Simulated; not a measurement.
**In₂Pt at several levels of theory**

One geometry, relaxed with PBE, and single points on it; plane waves with PAW potentials, scalar-relativistic unless the row names spin-orbit coupling. No spin polarisation. Meshes are on the primitive cell of 3 atoms. Gaps are the least over mesh and band path; pressure is positive in compression. Smearing is Gaussian, 0.10 eV.

```cif
data_structure
_symmetry_space_group_name_H-M 'Fm-3m'
_symmetry_Int_Tables_number 225
_cell_length_a 6.4768
_cell_length_b 6.4768
_cell_length_c 6.4768
_cell_angle_alpha 90.000
_cell_angle_beta 90.000
_cell_angle_gamma 90.000
_cell_volume 271.69
loop_
_atom_site_label
_atom_site_type_symbol
_atom_site_symmetry_multiplicity
_atom_site_Wyckoff_symbol
_atom_site_fract_x
_atom_site_fract_y
_atom_site_fract_z
_atom_site_occupancy
In1 In 8 c 0.25000 0.75000 0.75000 1
Pt1 Pt 4 a 0.00000 0.00000 0.00000 1
```

| level | cutoff (eV) | k mesh | gap (eV) | pressure (GPa) | rough cost with bands (core-min) |
| --- | --- | --- | --- | --- | --- |
| PBE | 420 | 12×12×12 | 0 | 0.0 | 0.6 |

Question: What do r2SCAN, PBE with spin-orbit coupling, PBEsol give on the same cell?

Answer:
```csv
level,cutoff (eV),k mesh,gap (eV),pressure (GPa),rough cost with bands (core-min)
r2SCAN,500,12×12×12,0,-3.3,1
PBE with spin-orbit coupling,420,12×12×12,0,-0.4,1.2
PBEsol,420,12×12×12,0,-4.6,0.6
```

Spin-orbit coupling is left out except in a row that names it, which matters for the bands of heavy elements.

Hardware for the timed runs behind this: one thread of Arm Neoverse V2 (where recorded). Some hosts were shared, and the program was a development build.
